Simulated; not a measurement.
**V: the effect of functional**

Crystal: V.

```xyz
1
Lattice="-1.5244 1.5244 1.5244 1.5244 -1.5244 1.5244 1.5244 1.5244 -1.5244" Properties=species:S:1:pos:R:3 pbc="T T T"
V     0.0000    0.0000    0.0000
```

The cell isn't the ideal one: volume scaled by 1.02.

Alike in all runs:

| Item | Value |
| --- | --- |
| Program | unnamed code |
| Task | single point |
| Potentials or basis | all-electron LAPW, scalar-relativistic |
| Basis error allowed | 0.001 eV/atom |
| k mesh | 12 × 12 × 12 |
| Occupations | fermi-dirac, width 0.05 eV |
| Spin | collinear spin, ferromagnetic start |
| Starting moments | [2.0] μB |

Question: One run gave: pressure -20.4 GPa; moment 0.00 μB. Which functional did it use?
A. LDA
B. PBEsol
C. r2SCAN

Answer: A.

```csv
functional,cutoff,pressure (GPa),moment (μB)
LDA,253 eV (chosen from the basis error),-20.4,0.00
PBEsol,253 eV (chosen from the basis error),-14.9,0.00
r2SCAN,254 eV (chosen from the basis error),-9.7,0.57
```

Caveats: the starting moments weren't kept (some runs).

Wall times: LDA single point, 5.1 s; PBEsol single point, 7.8 s; r2SCAN single point, 17 s. They ran on 2 threads of Arm Neoverse V2. Each time covers all that its run computed. The hosts were shared with other jobs. The program was a development build.
